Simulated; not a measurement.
**ScF3 under changes of volume**

One of the cells (16.150 Å³/atom); the others are scaled copies at fixed shape and fractional positions:

```
Sc F
1.0
     4.01245    0.00000    0.00000
     0.00000    4.01245    0.00000
     0.00000    0.00000    4.01245
Sc F
1 3
Direct
  0.00000 0.00000 0.00000
  0.00000 0.00000 0.50000
  0.00000 0.50000 0.00000
  0.50000 0.00000 0.00000
```

```yaml
Program: an electronic-structure code
Functional: PBEsol
Dispersion: D3(BJ)
Potentials_or_basis: built-in PAW
Cutoff: "420 eV (not typed: the program's choice for these potentials)"
k_mesh: 7 × 7 × 7
Occupations: fermi-dirac, width 0.05 eV
Spin: no spin polarisation
```

| volume (Å³/atom) | energy over the lowest point (meV/atom) | pressure (GPa) | gap on the mesh (eV) |
| --- | --- | --- | --- |
| 15.181 | 18.16 | 6.6 | 6.64 |
| 15.504 | ? | ? | ? |
| 15.827 | 1.50 | 1.8 | 6.43 |
| 16.150 | 0.00 | -0.3 | 6.32 |
| 16.473 | 2.44 | -2.1 | 6.22 |
| 16.796 | 8.39 | -3.8 | 6.12 |
| 17.119 | 17.63 | -5.3 | 6.02 |

**Question.** What does the run at 15.504 Å³/atom give?

**Answer.** Energy over the lowest point 7.32 meV/atom; pressure 4.1 GPa; gap on the mesh 6.53 eV.

Worked out: A Birch-Murnaghan fit of order 3 (a polynomial in V^(-2/3)) to the other rows has its minimum at 16.11 Å³/atom with B0 = V·E''(V) = 99 GPa and B' = 4.1. It gives 7.41 meV/atom at 15.504 Å³/atom, against the run's 7.32, and -dE/dV = 4.1 GPa, against 4.1. A straight line through the other rows of the gap, of slope -5.17 eV per unit of ln V, gives 6.53 eV, against the run's 6.53.

Energies are extrapolated to zero smearing.

Caveats: odd divisions of the mesh miss points on the zone boundary, where band edges often lie, so the gap on the mesh can be too wide; the PAW data sets come from PBE, with cores solved anew for the run's functional, which leaves a small shift of forces and pressure.

A mesh can miss the band edges.

Timing: 7 timed runs behind this (PBEsol+D3(BJ) single point; inputs of 4 atoms) took 0.68 to 0.91 s of wall time each (median 0.73 s), on 2 threads of Intel Xeon at 2.6 GHz (Ice Lake). Launch command: `dft run input.yaml --threads 2 --pin off --max-ram 5120MiB --backend cpu --events-out ev --progress --plain --runs-dir out`. The hosts were shared, so the times are rough. The program was a development build.
